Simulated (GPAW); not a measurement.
Runs of GPAW 26.7.0 on KBr. It takes space group Fm-3m (No. 225, cubic). Conventional cell: a = 6.600 Å, b = 6.600 Å, c = 6.600 Å, α = 90.00°, β = 90.00°, γ = 90.00°. Around Br (site symmetry m-3m) lie 6 K at 3.30 Å. K (site symmetry m-3m) is surrounded by 6 Br at 3.30 Å. 

| task | level | potentials or basis | cell | k mesh | cutoff (eV) | smearing | optimizer | fmax | max steps | convergence | band path | grid spacing | gap on the mesh (eV) | pressure (GPa) | V0 of scaled cells (Å³/atom) | relaxed volume (Å³/atom) | B0 (GPa) |
| --- | --- | --- | --- | --- | --- | --- | --- | --- | --- | --- | --- | --- | --- | --- | --- | --- | --- |
| relaxation of cell and atoms | LDA | the program's PAW data sets (release 1.2.1) made for this functional, pw | relaxed | 7 × 7 × 7 | 600 | fermi-dirac 0.05 eV | BFGS | 0.02 eV/Å | 100 | density=1e-05 forces=0.0001 | - | - | 4.32 | -0.1 | - | 32.40 | - |
| equation of state | PBE | PAW data sets generated in the run's folder for this functional, pw | as given | 6 × 6 × 6 | 600 | fermi-dirac 0.05 eV | - | - | - | - | - | - | - | - | 37.67 | - | 13 |
| single point | PBE | GPAW PAW data sets (gpaw-data 1.2.1), pw | the cell as VASP's run set it | 7 × 7 × 7 | 600 | gaussian 0.1 eV | - | - | - | - | - | - | 4.44 | 0.7 | - | - | - |
| equation of state | PBE | GPAW PAW data sets (gpaw-data 1.2.1), pw | as given | 7 × 7 × 7 | 600 | fermi-dirac 0.05 eV | - | - | - | - | - | - | - | - | 37.67 | - | 13 |
| relaxation of cell and atoms | PBEsol+D3 | PAW data sets generated in the run's folder for this functional, pw | relaxed | 7 × 7 × 7 | 600 | fermi-dirac 0.05 eV | BFGS | 0.02 eV/Å | 60 | density=1e-05 forces=0.0001 | - | - | (a) | 0.0 | - | 34.79 | - |
| band structure | PBE | GPAW PAW data sets (gpaw-data 1.2.1), fd | as given | 6 × 6 × 6 | - | fermi-dirac 0.05 eV | - | - | - | - | GXWKGLUWLK,UX | 0.16 Å | 4.44 | - | - | - | - |
| single point | TB-mBJ | GPAW PAW data sets for LDA (gpaw-data 1.2.1), pw | as given | 8 × 8 × 8 | 600 | fermi-dirac 0.05 eV | - | - | - | - | - | - | (c) | - | - | - | - |
| relaxation of cell and atoms | PBEsol+D3(BJ)+ATM | PAW data sets generated in the run's folder for this functional, pw | relaxed | 7 × 7 × 7 | 600 | fermi-dirac 0.05 eV | BFGS | 0.02 eV/Å | 60 | density=1e-05 forces=0.0001 | - | - | 4.49 | 0.0 | - | (b) | - |

Alike in all rows: no spin polarisation.

**Question.** Estimate the missing entries.

**Answer.** (a) 4.37; (b) 33.21; (c) 6.99.

Caveats: an odd mesh through Γ misses points on the zone boundary, where band edges often lie (some runs); the real-space grid changes only in steps as the cell moves (some runs); the real-space grid adds noise to forces (some runs); a model potential gives levels but no total energy (some runs); the PAW data sets were made with another functional, which shifts forces and pressure a little (some runs).

A k mesh can miss the band edges, and the runs leave out spin-orbit coupling on Br.

Not every run made on this cell is shown here.

Timing: 8 timed runs behind this (inputs of 2 atoms) needed 13 s to 6.2 min of wall time each (median 69 s), on one thread of various Arm Neoverse and Intel Xeon processors. Among them: PBE single point, 13 s; LDA cell relaxation, 43 s; PBEsol+D3 cell relaxation, 46 s; TB-mBJ single point, 88 s; PBE equation of state (2 runs), 78 s to 1.8 min each; PBE band structure, 6.2 min. Each time covers all that its run computed. The hosts were shared, so the times are rough.
